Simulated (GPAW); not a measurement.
Runs of GPAW 26.7.0 on In2Au. Symmetry: Fm-3m, No. 225, cubic system. The conventional cell has a = 6.502 Å, b = 6.502 Å, c = 6.502 Å, α = 90.00°, β = 90.00°, γ = 90.00°. Around Au (site symmetry m-3m) lie 8 In at 2.82 Å. In (site symmetry -43m) has 4 Au at 2.82 Å as nearest neighbours. 

| task | level | potentials or basis | cell | eigensolver | optimizer | fmax | max steps | convergence | gap on the mesh (eV) | pressure (GPa) | relaxed volume (Å³/atom) |
| --- | --- | --- | --- | --- | --- | --- | --- | --- | --- | --- | --- |
| relaxation of cell and atoms | BLYP | PAW data sets generated in the run's folder for this functional, pw | relaxed | davidson | FIRE | 0.05 eV/Å | 40 | density=1e-05 forces=0.0001 | none | -0.3 | 27.89 |
| band structure | revPBE | the program's PAW data sets (release 1.2.1) made for this functional, pw | as given | - | - | - | - | - | - | (a) | - |
| relaxation of cell and atoms | revPBE | the program's PAW data sets (release 1.2.1) made for this functional, pw | relaxed | - | FIRE | 0.02 eV/Å | 40 | density=1e-05 forces=0.0001 | none | -0.1 | 25.76 |
| band structure | BLYP | PAW data sets generated in the run's folder for this functional, pw | as given | davidson | - | - | - | - | - | 12.0 | - |
| relaxation of cell and atoms | RPBE | the program's PAW data sets (release 1.2.1) made for this functional, pw | relaxed | - | LBFGS | 0.02 eV/Å | 40 | density=1e-05 forces=0.0001 | none | 0.1 | (b) |

Alike in all rows: no spin polarisation; k mesh 7 × 7 × 7; cutoff (eV) 600; smearing fermi-dirac 0.05 eV.

**Question.** Fill in the values left out.

**Answer.** (a) 7.2; (b) 25.97.

Caveats: with these Cu and Au data sets, volumes or pressures lay over 1.5 % or 2 GPa off other programs in two to four cells of ten; the real-space grid changes only in steps as the cell moves (some runs); spin-orbit coupling is left out, which moves the levels of the heavy elements (some runs); the volume moved by over 15 % at a fixed basis, so the end points are rough (some runs); the volume moved by +22 % from the deposited cell, more than functionals usually miss (some runs); the volume moved by +12 % from the deposited cell, more than functionals usually miss (some runs); the volume moved by +13 % from the deposited cell, more than functionals usually miss (some runs).

A k mesh can miss the band edges, and the runs leave out spin-orbit coupling on Au, In.

A gap of «none» marks a metal or a gap under the smearing width.

Runs at the PBE level aren't shown here.

Wall-clock times with 3 atoms in the input: BLYP band structure, 2.1 min; RPBE cell relaxation, 2.3 min; revPBE band structure, 2.3 min; BLYP cell relaxation, 5.2 min; revPBE cell relaxation, 7.2 min. They ran on one thread of Arm Neoverse V1. This isn't a like-for-like benchmark. The hosts were shared with other jobs, which can slow a run.
